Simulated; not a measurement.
**MoS2: the effect of functional**

Crystal: MoS2.

```
CELL_PARAMETERS angstrom
3.16900 0.00000 0.00000
-1.58450 2.74443 0.00000
0.00000 0.00000 12.32400
ATOMIC_POSITIONS crystal
Mo 0.66667 0.33333 0.75000
Mo 0.33333 0.66667 0.25000
S 0.66667 0.33333 0.37700
S 0.33333 0.66667 0.87700
S 0.66667 0.33333 0.12300
S 0.33333 0.66667 0.62300
```

Alike in all runs:

| Item | Value |
| --- | --- |
| Program | unnamed code |
| Task | band structure |
| Potentials or basis | all-electron LAPW, scalar-relativistic |
| Cutoff | 241 eV (chosen from the basis error) |
| Basis error allowed | 0.002 eV/atom |
| k mesh | 10 × 10 × 3 |
| Occupations | fermi-dirac, width 0.05 eV |
| Spin | no spin polarisation |

**Question.** One run gave: gap on the mesh 1.03 eV; pressure 0.8 GPa; largest force 0.24 eV/Å. Which functional did it use?
A. r2SCAN
B. LDA
C. PBE
D. PBEsol

**Answer.** A.

| functional | gap on the mesh (eV) | pressure (GPa) | largest force (eV/Å) |
| --- | --- | --- | --- |
| PBEsol | 0.88 | -2.9 | 0.31 |
| LDA | 0.85 | -5.6 | 0.48 |
| r2SCAN | 1.03 | 0.8 | 0.24 |
| PBE | 0.93 | 2.0 | 0.06 |

Caveats: this functional lacks dispersion, which binds the layers, so the pressure and a relaxed spacing across them are unreliable (some runs).

A k mesh can miss the band edges.

Wall-clock times with 6 atoms in the input: PBE band structure, 18 s; PBEsol band structure, 22 s; LDA band structure, 22 s; r2SCAN band structure, 24 s. They ran on 4 threads of Intel Xeon Platinum 8259CL (Skylake/Cascade Lake). This isn't a like-for-like benchmark. The hosts were shared, so the times are rough. The program was a development build.
